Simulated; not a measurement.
# BN under changes of volume

One of the cells (8.967 Å³/atom); the others are scaled copies at fixed shape and fractional positions:

```
N B
1.0
     2.49824    0.00000    0.00000
    -1.24912    2.16354    0.00000
     0.00000    0.00000    6.63570
N B
2 2
Cartesian
  1.2491 0.7212 1.6589
  0.0000 1.4424 4.9768
  1.2491 0.7212 4.9768
  0.0000 1.4424 1.6589
```

- Program: an electronic-structure code
- Functional: r2SCAN
- Potentials or basis: all-electron LAPW, scalar-relativistic
- Cutoff: 480 eV (chosen from the basis error)
- Basis error allowed: 0.002 eV/atom
- k mesh: 12 × 12 × 4
- Occupations: fermi-dirac, width 0.05 eV
- Spin: no spin polarisation

```tsv
volume (Å³/atom)	energy over the lowest point (meV/atom)	pressure (GPa)	gap on the mesh (eV)
8.429	31.74	18.6	4.91
8.608	?	?	?
8.787	4.17	6.4	4.86
8.967	0.00	1.1	4.84
9.146	1.51	-3.7	4.81
9.325	8.19	-8.1	4.79
9.505	19.60	-12.2	4.76
```

Question: What does the run at 8.608 Å³/atom give?

Answer: Energy over the lowest point 14.55 meV/atom; pressure 12.2 GPa; gap on the mesh 4.89 eV.

Worked out: A Birch-Murnaghan fit of order 3 (a polynomial in V^(-2/3)) to the other rows has its minimum at 9.01 Å³/atom with B0 = V·E''(V) = 249 GPa and B' = 3.7 at fixed shape and positions, which overstates the stiffness. It gives 14.54 meV/atom at 8.608 Å³/atom, against the run's 14.55, and -dE/dV = 12.2 GPa, against 12.2. A straight line through the other rows of the gap, of slope -1.23 eV per unit of ln V, gives 4.89 eV, against the run's 4.89.

Energies are extrapolated to zero smearing.

A mesh can miss the band edges.

Time and hardware: 7 timed runs behind this (r2SCAN single point; inputs of 4 atoms) needed 9.9 to 10 s of wall time each (median 10 s), on 2 threads of Arm Neoverse V2. Launch command: `dft run input.yaml --threads 2 --pin off --max-ram 8192MiB --backend cpu --events-out ev --progress --plain --runs-dir out`. The hosts were shared, so the times are rough. The program was a development build.
